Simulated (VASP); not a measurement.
A run of VASP 6.6.1 is set up as follows.

File INCAR:

```
ALGO     = Fast           # electronic algorithm
EDIFF    = 1E-6           # SCF threshold, eV
ENCUT    = 520            # plane-wave cutoff, eV
GGA      = PS             # functional
ISIF     = 2              # what is computed and relaxed
ISMEAR   = 0              # smearing method
LASPH    = True           # aspherical terms in the spheres
LCHARG   = False          # write CHGCAR
LREAL    = False          # projectors in reciprocal space
LWAVE    = False          # write WAVECAR
NBANDS   = 14             # bands
NELM     = 100            # most SCF steps
PREC     = Accurate       # precision mode
SIGMA    = 0.15           # smearing width, eV
```

The input KPOINTS:

```
k-points
0
Gamma
  14 14 14
```

POSCAR

```
LiAu
1.0
    3.0566813682      0.0000000000      0.0000000000
    0.0000000000      3.0566813682      0.0000000000
    0.0000000000      0.0000000000      3.0566813682
Li Au
1 1
Direct
    0.0000000000      0.0000000000      0.0000000000
    0.5000000000      0.5000000000      0.5000000000
```

Potentials or basis: VASP PAW PBE potentials, release 64 (Li_sv, Au).

Launch:

```sh
$ cat potpaw_PBE.64/Li_sv/POTCAR potpaw_PBE.64/Au/POTCAR > POTCAR
$ mpirun -np 1 vasp_std > vasp.out
```

Problem. What does it give for the band gap on the k mesh?

Solution. None (metal or under the smearing width).

 The run has no spin-orbit coupling, so splittings on Au are missing.

Run time: the PBEsol single point behind this (2 atoms in its input) needed 18 s of wall time on one MPI rank of AMD EPYC 9R45 (Zen 5). The host was shared, so the time is rough.
